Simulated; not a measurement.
A run of the program is set up as follows.

input.yaml

```yaml
crystal:
  lattice:
    - [3.628, 0.0, 0.0]
    - [0.0, 3.628, 0.0]
    - [0.0, 0.0, 3.628]
  atoms:
    - { symbol: Tl, position: [0.5, 0.5, 0.5] }
    - { symbol: Mg, position: [0.0, 0.0, 0.0] }
hamiltonian:
  xc: pbesol
  pseudopotentials: { kind: paw }
kpoints:
  mp_grid: { grid: [7, 7, 7] }
  band_path:
    path:
      - [[0.0, 0.0, 0.0], [0.0, 0.5, 0.0], [0.5, 0.5, 0.0], [0.0, 0.0, 0.0], [0.5, 0.5, 0.5], [0.0, 0.5, 0.0]]
      - [[0.5, 0.5, 0.0], [0.5, 0.5, 0.5]]
    npoints: 14
scf:
  occupations: { method: fermi_dirac, width: 0.05 }
  n_extra_bands: 6
output:
  forces: true
  stress: true
  eigenvalues: true
  fatbands: true
```

Potentials or basis: built-in PAW.

Run with:

```sh
$ dft run input.yaml --threads 2 --pin off --max-ram 5632MiB --backend cpu --events-out ev --progress --plain --runs-dir out
```

Task: What does it give for the band gap on the k mesh?

Result: None (metal or under the smearing width).

Task: Predict the pressure.

Result: -0.9 GPa.

Levels at the corners of the path, in eV from the Fermi level:
```tsv
point	band 7	band 8	band 9	band 10	band 11	band 12	band 13	band 14	band 15	band 16
Γ	-11.31	-11.31	-11.31	-9.54	2.52	2.52	2.52	3.57	5.36	5.36
X	-11.44	-11.40	-11.30	-7.29	-4.82	4.77	4.77	6.08	6.13	7.20
M	-11.42	-11.42	-11.11	-5.38	-2.51	-2.51	-0.16	7.35	8.29	8.81
Γ	-11.31	-11.31	-11.31	-9.54	2.52	2.52	2.52	3.57	5.36	5.36
R	-11.62	-11.10	-11.10	-3.54	-0.20	-0.20	-0.20	2.16	2.16	2.16
X	-11.44	-11.40	-11.30	-7.29	-4.82	4.77	4.77	6.08	6.13	7.20
M	-11.42	-11.42	-11.11	-5.38	-2.51	-2.51	-0.16	7.35	8.29	8.81
R	-11.62	-11.10	-11.10	-3.54	-0.20	-0.20	-0.20	2.16	2.16	2.16
```

Caveat: spin-orbit coupling is left out, which moves the levels of the heavy elements; the PAW data sets come from PBE, with cores solved anew for the run's functional, which leaves a small shift of forces and pressure.

The PBEsol band structure behind this (2 atoms in its input) needed 2.1 s of wall time on 2 threads of Intel Xeon Platinum 8488C (Sapphire Rapids), with a peak memory of 0.37 GiB. The host was shared, so the time is rough. The program was a development build.
